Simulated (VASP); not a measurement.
Crystal: KNiF3.

```
Ni K F
1.0
     4.00000    0.00000    0.00000
     0.00000    4.00000    0.00000
     0.00000    0.00000    4.00000
Ni K F
1 1 3
Direct
  0.50000 0.50000 0.50000
  0.00000 0.00000 0.00000
  0.50000 0.00000 0.50000
  0.00000 0.50000 0.50000
  0.50000 0.50000 0.00000
```

| Item | Value |
| --- | --- |
| Program | VASP 6.6.1 |
| Task | single point |
| Functional | PBEsol |
| Potentials or basis | VASP PAW PBE potentials, release 64 (Ni, K_sv, F) |
| Cutoff | 520 eV |
| k mesh | 7 × 7 × 7 |
| Occupations | fermi-dirac, width 0.05 eV |
| Spin | collinear spin, ferromagnetic start |
| Starting moments | [1.0, 0.0, 0.0, 0.0, 0.0] μB |

On this cell: pressure 0.0 GPa; largest force zero by symmetry; net moment 2.00 μB per cell; site moments Ni +1.73; K -0.00; F +0.08 μB; band gap on the k mesh 0.50 eV, indirect (least direct gap 0.81 eV).

The same run follows on a disturbed copy (atoms moved at random, drawn with an rms of 0.05 Å):

```
Ni K F
1.0
     4.00000    0.00000    0.00000
     0.00000    4.00000    0.00000
     0.00000    0.00000    4.00000
Ni K F
1 1 3
Direct
  0.50338 0.49493 0.50152
  0.98747 0.00236 0.00796
  0.50656 0.98834 0.49547
  0.00020 0.49637 0.49662
  0.51431 0.50259 0.99878
```

What changes?

The energy moves by +3.4 meV/atom; pressure 0.2 GPa; largest force 0.340 eV/Å; net moment 2.00 μB per cell; site moments Ni +1.73; K -0.00; F +0.08 μB; band gap on the k mesh 0.50 eV, indirect (least direct gap 0.81 eV).

Forces on the atoms (eV/Å):
```
Ni  -0.141 -0.153 -0.053
K    0.144 -0.048 -0.070
F   -0.079  0.328  0.041
F    0.199 -0.046  0.033
F   -0.123 -0.081  0.049
```

Stress tensor (GPa, compression positive):
```
 0.15 -0.02 -0.05
-0.02  0.21  0.02
-0.05  0.02  0.11
```

Caveats: the PAW data sets were made with another functional, which shifts forces and pressure a little; an odd mesh through Γ misses points on the zone boundary, where band edges often lie; a cell with one magnetic atom can't hold antiferromagnetic order, which such compounds often take.

Of two timed runs behind this (PBEsol single point; inputs of 5 atoms), the shorter took 30 s of wall time and the longer 3.8 min, on 2 MPI ranks of Intel Xeon 6975P-C (Granite Rapids). Launch command: `mpirun -np 2 vasp_std > vasp.out`. The hosts were shared, so the times are rough.
